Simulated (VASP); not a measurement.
The system is ZrSiO4 (Zircon).

```xyz
12
Lattice="-3.3035 3.3035 2.9910 3.3035 -3.3035 2.9910 3.3035 3.3035 -2.9910" Properties=species:S:1:pos:R:3 pbc="T T T"
Zr    0.0000    0.0000    0.0000
Zr    0.0000    3.3035    1.4955
Si    0.0000    0.0000    2.9910
Si    3.3035    0.0000    1.4955
O     2.0885    3.3035    1.0750
O     3.3035   -1.2150    2.5705
O     1.2150    0.0000    4.0660
O     3.3035    1.2150    2.5705
O     2.0885    0.0000    0.4205
O     0.0000    1.2150    1.9160
O     4.5185    0.0000    0.4205
O     3.3035    2.0885   -1.0750
```

```yaml
Program: VASP 6.6.1
Task: relaxation of cell and atoms
Functional: RPBE
Potentials_or_basis: VASP PAW PBE potentials, release 64 (Zr_sv, Si, O)
Cutoff: 600 eV
k_mesh: 5 × 5 × 5
Occupations: fermi-dirac, width 0.05 eV
Spin: no spin polarisation
```

At the start: pressure 10.9 GPa; volume 10.88 Å³/atom.

Where does the relaxation end?

Over 10 steps the energy falls by 17.1 meV/atom and the volume is 11.41 Å³/atom (+4.9 %); space group I4_1/amd (No. 141, to 0.05 Å).

The path:
| step | energy change (eV) | largest force (eV/Å) | pressure (GPa) | volume (Å³) |
| --- | --- | --- | --- | --- |
| 1 | 0.0000 | 0.3762 | 10.92 | 130.56 |
| 2 | 0.2365 | 1.2290 | -12.38 | 145.08 |
| 3 | -0.1886 | 0.3678 | 0.34 | 136.14 |
| 4 | -0.1887 | 0.3527 | 0.59 | 136.01 |
| 5 | -0.1967 | 0.2603 | -0.37 | 137.39 |
| 6 | -0.2028 | 0.0350 | -0.02 | 136.84 |
| 7 | -0.2040 | 0.0309 | 0.02 | 136.87 |
| 8 | -0.2043 | 0.0268 | 0.07 | 136.90 |
| 9 | -0.2044 | 0.0270 | 0.06 | 136.90 |
| 10 | -0.2046 | 0.0157 | -0.05 | 136.98 |

Final structure:
```
Zr Si O
1.0
    -3.36340    3.36340    3.02719
     3.36340   -3.36340    3.02719
     3.36340    3.36340   -3.02719
Zr Si O
2 2 8
Direct
  0.00000 0.00000 0.00000
  0.75000 0.25000 0.50000
  0.50000 0.50000 0.00000
  0.25000 0.75000 0.50000
  0.67997 0.49642 0.81645
  0.24642 0.92997 0.31645
  0.67997 0.86352 0.18355
  0.61352 0.92997 0.68355
  0.07003 0.38648 0.31645
  0.50358 0.32003 0.18355
  0.07003 0.75358 0.68355
  0.13648 0.32003 0.81645
```

Caveat: the PAW data sets were made with another functional, which shifts forces and pressure a little.

Run time: the RPBE cell relaxation behind this (12 atoms in its input) needed 18 min of wall time on one MPI rank of Intel Xeon Platinum 8488C (Sapphire Rapids). Launch command: `mpirun -np 1 vasp_std > vasp.out`. The host was shared, so the time is rough.
